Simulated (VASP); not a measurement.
# TiSi (Cmmm) in VASP: notebook

One crystal, TiSi, is run at these levels: PBE; tasks: single point.

Program: VASP 6.6.1. These are calculated values, not measurements. Logs are shortened: lines on timing, memory, paths and dates and some standing lists are left out, and cuts for length are marked.

### 1 The crystal as given

Symmetry: Cmmm, No. 65, orthorhombic system. The conventional cell has a = 3.632 Å, b = 4.235 Å, c = 3.804 Å, α = 90.00°, β = 90.00°, γ = 90.00°. Ti (site symmetry mmm) has 8 Si at 2.63 to 2.85 Å and 4 Ti at 2.79 Å as nearest neighbours. Around Si (site symmetry mmm) lie 8 Ti at 2.63 to 2.85 Å and 4 Si at 2.79 Å.

The cell comes from a database or a generator and needn't be the stable form of this composition.

### 2 Single point, PBE

File INCAR:

```
ADDGRID = F ; ALGO = Normal
EDIFF = 1E-6 ; ENCUT = 520
GGA = PE ; ISIF = 2
ISMEAR = -1 ; LASPH = T
LCHARG = F ; LREAL = F
LWAVE = F ; NELM = 100
PREC = Low ; SIGMA = 0.15
```

File KPOINTS:

```
k-points
0
Gamma
  17 17 13
```

File POSCAR:

```
TiSi
1.0
    1.8161780000     -2.1176240000      0.0000000000
    1.8161780000      2.1176240000      0.0000000000
    0.0000000000      0.0000000000      3.8039340000
Ti Si
1 1
Direct
    0.5000000000      0.5000000000      0.0000000000
    0.0000000000      0.0000000000      0.5000000000
```

Potentials or basis: VASP PAW PBE potentials, release 64 (Ti_sv, Si).

Launch:

```bash
> cat potpaw_PBE.64/Ti_sv/POTCAR potpaw_PBE.64/Si/POTCAR > POTCAR
> mpirun -np 1 vasp_std > vasp.out
```

OUTCAR:

```text
EDIFF = 1E-6
   ENCUT = 520
   GGA = PE
   ISIF = 2
   ISMEAR = -1
   LASPH = T
   LREAL = F
   NELM = 100
   PREC = Low

 Found    567 irreducible k-points:

 Following reciprocal coordinates:
            Coordinates               Weight
  0.000000  0.000000  0.000000      1.000000
  0.058824 -0.000000  0.000000      4.000000
  0.117647 -0.000000  0.000000      4.000000
  0.176471 -0.000000  0.000000      4.000000
  0.235294 -0.000000  0.000000      4.000000
  0.294118  0.000000  0.000000      4.000000
   k-points           NKPTS =    567   k-points in BZ     NKDIM =    567   number of bands    NBANDS=     12
   number of dos      NEDOS =    301   number of ions     NIONS =      2
   total plane-waves  NPLWV =   6144
   dimension x,y,z NGX =    16 NGY =   16 NGZ =   24
   dimension x,y,z NGXF=    16 NGYF=   16 NGZF=   24
   ions per type =               1   1
   NGX,Y,Z   is equivalent  to a cutoff of   9.53,  9.53, 10.49 a.u.
   NGXF,Y,Z  is equivalent  to a cutoff of   9.53,  9.53, 10.49 a.u.
 SYSTEM =  unknown system
   PREC   = low       normal or accurate (medium, high low for compatibility)
   ISTART =      0    job   : 0-new  1-cont  2-samecut
   ICHARG =      2    charge: 1-file 2-atom 10-const
   ISPIN  =      1    spin polarized calculation?
   LNONCOLLINEAR =      F non collinear calculations
   LSORBIT =      F    spin-orbit coupling
   LASPH  =      T    aspherical Exc in radial PAW
   ENCUT  =  520.0 eV  38.22 Ry    6.18 a.u.   5.19  5.19  7.07*2*pi/ulx,y,z
   NELM   =    100;   NELMIN=  2; NELMDL= -5     # of ELM steps
   EDIFF  = 0.1E-05   stopping-criterion for ELM
   LREAL  =      F    real-space projection
[... 7 lines left out ...]
   TEBEG  =    0.0;   TEEND  =   0.0 temperature during run
   PSTRESS=    0.0 pullay stress
   NELECT =      16.0000    total number of electrons
   NUPDOWN=      -1.0000    fix difference up-down
   EMIN   =  10.00;   EMAX   =-10.00  energy-range for DOS
   EFERMI =   0.00;   METHOD = LEGACY
   ISMEAR =    -1;   SIGMA  =   0.15  broadening in eV -4-tet -1-fermi 0-gaus
   EFERMI_NEDOS =   21; number of points for ismear=-14 and -15
   IALGO  =     38    algorithm
   IMIX   =      4    mixing-type and parameters
     AMIX     =   0.40;   BMIX     =  1.00
     AMIX_MAG =   1.60;   BMIX_MAG =  1.00
  volume/ion in A,a.u.               =      14.63        98.73
  Fermi-wavevector in a.u.,A,eV,Ry     =   1.338725  2.529824 24.384157  1.792185
  Thomas-Fermi vector in A             =   2.467173
   LORBIT       =      0    0 simple, 1 ext, 2 COOP (PROOUT), +10 PAW based schemes
   GGA     = PE    functional components
[... 5 lines left out ...]
 non-spin polarized calculation
  energy-cutoff  :      520.00
  volume of cell :       29.26
 maximum number of plane-waves:       808
   NGX = 11   NGY = 11   NGZ = 15

 number of electron      16.0000137 magnetization

 Free energy of the ion-electron system (eV)
  ---------------------------------------------------
  ext. energy  EPLUGINS =         0.00000000
  ---------------------------------------------------
  free energy    TOTEN  =       -14.36387363 eV

  energy without entropy =      -14.26940445  energy(sigma->0) =      -14.31663904

 E-fermi :  10.1217     XC(G=0): -11.7311

 val. band max:       10.1190845712   @ k =  -0.4706   0.2941   0.3077
 cond. band min:      10.1223503969   @ k =  -0.2941   0.1765   0.2308
 fundamental gap:      0.0032658257
 Fermi energy:        10.1217425499

 k-point     1 :       0.0000    0.0000    0.0000
  band No.  band energies     occupation
      1     -46.5813      2.00000
      2     -22.9862      2.00000
      3     -22.5784      2.00000
      4     -22.4718      2.00000
      5      -1.6019      2.00000
      6       7.7266      2.00000
      7       8.4467      1.99997
      8       8.9945      1.99891
      9      11.7845      0.00003
     10      12.4606      0.00000
     11      13.0305      0.00000
     12      15.2880      0.00000

 k-point     2 :       0.0588   -0.0000    0.0000
  band No.  band energies     occupation
      1     -46.5789      2.00000
      2     -22.9838      2.00000
      3     -22.5876      2.00000
      4     -22.4806      2.00000
      5      -1.5323      2.00000
      6       7.7825      2.00000
      7       8.3976      1.99998
      8       8.9959      1.99890
      9      11.8504      0.00002
     10      12.4722      0.00000
     11      12.9432      0.00000
     12      14.8778      0.00000

 k-point     3 :       0.1176   -0.0000    0.0000
  band No.  band energies     occupation
      1     -46.5722      2.00000
      2     -22.9770      2.00000
      3     -22.6236      2.00000
      4     -22.4959      2.00000
      5      -1.3248      2.00000
      6       7.9353      2.00000
      7       8.2630      1.99999
      8       8.9637      1.99911
      9      12.0223      0.00001
     10      12.5244      0.00000
     11      12.7259      0.00000
     12      13.8559      0.00000

 k-point     4 :       0.1765   -0.0000    0.0000
  band No.  band energies     occupation
      1     -46.5621      2.00000
      2     -22.9666      2.00000
      3     -22.6938      2.00000
      4     -22.5027      2.00000
      5      -0.9829      2.00000
      6       8.0729      2.00000
      7       8.1155      2.00000
      8       8.7989      1.99970
      9      12.2061      0.00000
     10      12.4733      0.00000
     11      12.6925      0.00000
     12      12.9369      0.00000

 k-point     5 :       0.2353   -0.0000    0.0000
  band No.  band energies     occupation
      1     -46.5498      2.00000
      2     -22.9541      2.00000
      3     -22.7863      2.00000
      4     -22.5018      2.00000
      5      -0.5126      2.00000
      6       7.8603      2.00000
      7       7.9218      2.00000
      8       8.6817      1.99986
      9      12.2314      0.00000
     10      12.3087      0.00000
     11      12.5146      0.00000
     12      13.0507      0.00000

 k-point     6 :       0.2941    0.0000    0.0000
  band No.  band energies     occupation
      1     -46.5371      2.00000
      2     -22.9411      2.00000
      3     -22.8841      2.00000
      4     -22.4976      2.00000
      5       0.0784      2.00000
      6       7.0649      2.00000
      7       7.6543      2.00000
      8       8.8743      1.99951
      9      11.9830      0.00001
     10      12.3645      0.00000
     11      12.6735      0.00000
     12      13.5469      0.00000

 [... further k-points ...]
[... 5 lines left out ...]
  --------------------------------------------------------------------------------------
  -------------------------------------------------------------------------------------
  Total        0.0532966     -0.0221407      0.0575871      0.0000000      0.0000000      0.0000000
  in kB        2.9183656     -1.2123606      3.1533013      0.0000000      0.0000000      0.0000000
  external PRESSURE =       1.6197688 kB  Pullay stress =       0.0000000 kB

 VOLUME and BASIS-vectors are now :
 -----------------------------------------------------------------------------
  energy-cutoff  :      520.00
  volume of cell :       29.26
      direct lattice vectors                 reciprocal lattice vectors
     1.816178000 -2.117624000  0.000000000     0.275303412 -0.236113682  0.000000000
     1.816178000  2.117624000  0.000000000     0.275303412  0.236113682  0.000000000
     0.000000000  0.000000000  3.803934000     0.000000000  0.000000000  0.262885739

 POSITION                                       TOTAL-FORCE (eV/Angst)
 -----------------------------------------------------------------------------------
      1.81618      0.00000      0.00000        -0.000000      0.000000      0.000000
      0.00000      0.00000      1.90197         0.000000      0.000000      0.000000
 -----------------------------------------------------------------------------------
    total drift:                                0.000000      0.000000     -0.000000

  FREE ENERGIE OF THE ION-ELECTRON SYSTEM (eV)
  ---------------------------------------------------
  free  energy   TOTEN  =       -14.3638736316 eV

  energy  without entropy=      -14.2694044481  energy(sigma->0) =      -14.31663904
```

OSZICAR:

```text
N       E                     dE             d eps       ncg     rms          rms(c)
DAV:   1     0.110989749302E+03    0.11099E+03   -0.85701E+03 13608   0.149E+03
DAV:   2    -0.521294199846E+01   -0.11620E+03   -0.11243E+03 13808   0.357E+02
DAV:   3    -0.154355897746E+02   -0.10223E+02   -0.99235E+01 25216   0.907E+01
DAV:   4    -0.159211353597E+02   -0.48555E+00   -0.48326E+00 16784   0.169E+01
DAV:   5    -0.159396594420E+02   -0.18524E-01   -0.18519E-01 20208   0.308E+00    0.113E+01
DAV:   6    -0.145538700223E+02    0.13858E+01   -0.10111E+01 17132   0.379E+01    0.394E+00
DAV:   7    -0.143762983046E+02    0.17757E+00   -0.12019E+00 16212   0.128E+01    0.273E+00
DAV:   8    -0.143660241249E+02    0.10274E-01   -0.16720E-01 15260   0.465E+00    0.699E-01
DAV:   9    -0.143632048446E+02    0.28193E-02   -0.21067E-02 15904   0.195E+00    0.310E-01
DAV:  10    -0.143638885241E+02   -0.68368E-03   -0.19042E-03 18096   0.485E-01    0.638E-02
DAV:  11    -0.143638743521E+02    0.14172E-04   -0.23563E-04 16148   0.134E-01    0.574E-02
DAV:  12    -0.143638742644E+02    0.87686E-07   -0.25162E-05 16816   0.555E-02    0.151E-02
DAV:  13    -0.143638736316E+02    0.63281E-06   -0.16829E-06 13264   0.175E-02
   1 F= -.14363874E+02 E0= -.14316639E+02  d E =-.944692E-01
```

Wall time 28 s (1 thread of Intel Xeon 6975P-C (Granite Rapids), shared host); peak memory 0.29 GiB.

The run converged, but some of its settings lie outside the range that counts as converged, so its numbers aren't taken as properties of the crystal.

What came out:

* Free energy: -14.3639 eV
* Pressure: 0.2 GPa
* Band gap on the k mesh: none (metal or under the smearing width)

### 3 Single point, PBE

INCAR is that of step 2.

KPOINTS is that of step 2.

File POSCAR:

```
TiSi
1.0
    1.8161780000     -2.1176240000      0.0000000000
    1.8161780000      2.1176240000      0.0000000000
    0.0000000000      0.0000000000      3.8039340000
Ti Si
1 1
Direct
    0.4834930000      0.4984350000      0.0139910000
   -0.0019200000      0.0131110000      0.5008130000
```

Potentials or basis: VASP PAW PBE potentials, release 64 (Ti_sv, Si).

Launch:

```bash
> cat potpaw_PBE.64/Ti_sv/POTCAR potpaw_PBE.64/Si/POTCAR > POTCAR
> mpirun -np 1 vasp_std > vasp.out
```

Run time: 91 s. Hardware: 1 thread of Intel Xeon 6975P-C (Granite Rapids), shared host; peak memory 0.74 GiB.

The run converged, but some of its settings lie outside the range that counts as converged, so its numbers aren't taken as properties of the crystal.

Results:

```yaml
Free_energy: -14.3449 eV
Pressure: 0.5 GPa
Largest_force: 0.531 eV/Å
Band_gap_on_the_k_mesh: none (metal or under the smearing width)
```
